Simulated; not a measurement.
Cell and atoms are relaxed with the symmetry kept. Start:

```
Zn Ga
1.0
     4.15709    0.00000    0.00000
     0.00000    4.15709    0.00000
     0.00000    0.00000    4.15709
Zn Ga
1 3
Direct
  0.00000 0.00000 0.00000
  0.00000 0.50000 0.50000
  0.50000 0.00000 0.50000
  0.50000 0.50000 0.00000
```

Computed with DFT PBE+D3(BJ), scalar-relativistic, plane waves, PAW.

Plane waves to 420 eV, a k mesh through Γ of 10×10×10 on the computed 4-atom cell and Gaussian smearing (0.10 eV); no spin polarisation.

What does it relax to?

The volume goes down by 1.02 Å³/atom to 16.94 Å³/atom, and the energy falls by 10.2 meV/atom. Final structure:
```
Zn Ga
1.0
     4.07684    0.00000    0.00000
     0.00000    4.07684    0.00000
     0.00000    0.00000    4.07684
Zn Ga
1 3
Direct
  0.00000 0.00000 0.00000
  0.00000 0.50000 0.50000
  0.50000 0.00000 0.50000
  0.50000 0.50000 0.00000
```

Course of the relaxation (steps run on the plane waves of an earlier cell, and the basis is chosen afresh near the end, so energy and pressure can step there; trial steps that raised the energy were taken back; energies are free energies):

```json
{"step": "1", "E − E_final (meV/atom)": "10.2", "P (GPa)": "-3.03", "V (Å³/atom)": "17.96"}
{"step": "2", "E − E_final (meV/atom)": "-0.2", "P (GPa)": "0.63", "V (Å³/atom)": "16.77"}
{"step": "3", "E − E_final (meV/atom)": "-0.4", "P (GPa)": "-0.08", "V (Å³/atom)": "16.96"}
{"step": "4", "E − E_final (meV/atom)": "-0.5", "P (GPa)": "0.00", "V (Å³/atom)": "16.94"}
{"step": "5", "E − E_final (meV/atom)": "0.0", "P (GPa)": "0.01", "V (Å³/atom)": "16.94"}
```

The PBE+D3(BJ) cell relaxation behind this (4 atoms in its input) took 46 s (wall time) on one thread (processor not recorded). Command: `dft run input.yaml --threads 1 --pin off --max-ram 2560MiB --backend cpu --events-out ev --progress --plain --runs-dir out`. The program was a development build.
